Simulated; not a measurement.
Runs of the program on MnS. It takes space group P6_3mc (No. 186, hexagonal). Conventional cell: a = 3.954 Å, b = 3.954 Å, c = 6.343 Å, α = 90.00°, β = 90.00°, γ = 120.00°. Mn (site symmetry 3m) has 4 S at 2.36 to 2.42 Å as nearest neighbours. Around S (site symmetry 3m) lie 4 Mn at 2.36 to 2.42 Å. The cell is a database's computed one.

```csv
spin,fixed moment (μB),pressure (GPa),moment (μB),largest force (eV/Å)
"collinear, ferromagnetic start",12.0,13.6,12.00,0.30
"collinear, ferromagnetic start",8.0,(a),8.00,0.12
"collinear, ferromagnetic start",16.0,33.4,16.00,0.15
"collinear, ferromagnetic start",6.0,(b),6.00,0.03
"collinear, program default start",0.0,-19.8,0.00,0.14
```

Alike in all rows: task single point; level PBE; potentials or basis built-in PAW; cell as given; k mesh 7 × 7 × 4; cutoff (eV) 420; smearing fermi-dirac 0.05 eV.

Q: Estimate the missing entries.

A: (a) -4.8; (b) -11.1.

Caveats: the total moment is fixed, so each spin has its own Fermi level; the thresholds are loose for stress; the pressure on the cell as given is tens of GPa (some runs).

Time and hardware: 5 timed runs behind this (PBE single point; inputs of 4 atoms) took 1.3 to 2.4 s of wall time each (median 1.9 s), on 2 threads of AMD EPYC 9R45 (Zen 5). The hosts were shared, and the program was a development build.
